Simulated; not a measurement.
Here is a calculation.

File input.yaml:

```yaml
crystal:
  lattice:
    - [0.0, 2.8304, 2.8304]
    - [2.8304, 0.0, 2.8304]
    - [2.8304, 2.8304, 0.0]
  atoms:
    - { symbol: As, position: [0.75, 0.75, 0.75] }
    - { symbol: Al, position: [0.0, 0.0, 0.0] }
hamiltonian:
  xc: rpbe
  pseudopotentials: { kind: paw }
  dispersion: d4
kpoints:
  mp_grid: { grid: [8, 8, 8] }
scf:
  occupations: { method: fermi_dirac, width: 0.05 }
output:
  forces: true
  stress: true
relax:
  f_tol: 0.01
  max_steps: 40
  cell: { stress_tol: 0.05 }
```

Potentials or basis: built-in PAW.

Launch:

```console
$ dft run input.yaml --threads 2 --pin off --max-ram 5632MiB --backend cpu --events-out ev --progress --plain --runs-dir out
```

Problem. Estimate the band gap on the k mesh.

Solution. 1.49 eV.

Problem. Estimate the space group after relaxing (to 0.05 Å).

Solution. F-43m (No. 216).

Problem. Estimate the relaxed volume.

Solution. 22.35 Å³/atom.

Problem. What does it give for the relaxed cell?

Solution. a = 3.984 Å, b = 3.984 Å, c = 3.984 Å, α = 60.00°, β = 60.00°, γ = 60.00°.

The path:
```tsv
step	energy change (eV)	largest force (eV/Å)	volume (Å³)
1	0.0000	0.0000	45.35
2	-0.0022	0.0000	44.79
3	-0.0023	0.0000	44.70
4	-0.0021	0.0000	44.70
```

Caveat: the plane-wave basis is chosen anew once the cell has moved, so the energies of steps on either side of that aren't comparable; the PAW data sets come from PBE, with cores solved anew for the run's functional, which leaves a small shift of forces and pressure. As with any semilocal functional, this RPBE gap is likely too small.

Run time: the RPBE+D4 cell relaxation behind this (2 atoms in its input) took 17 s of wall time on 2 threads of Intel Xeon at 2.5 GHz (Skylake/Cascade Lake), with a peak memory of 0.35 GiB. The host was shared, so the time is rough. The program was a development build.
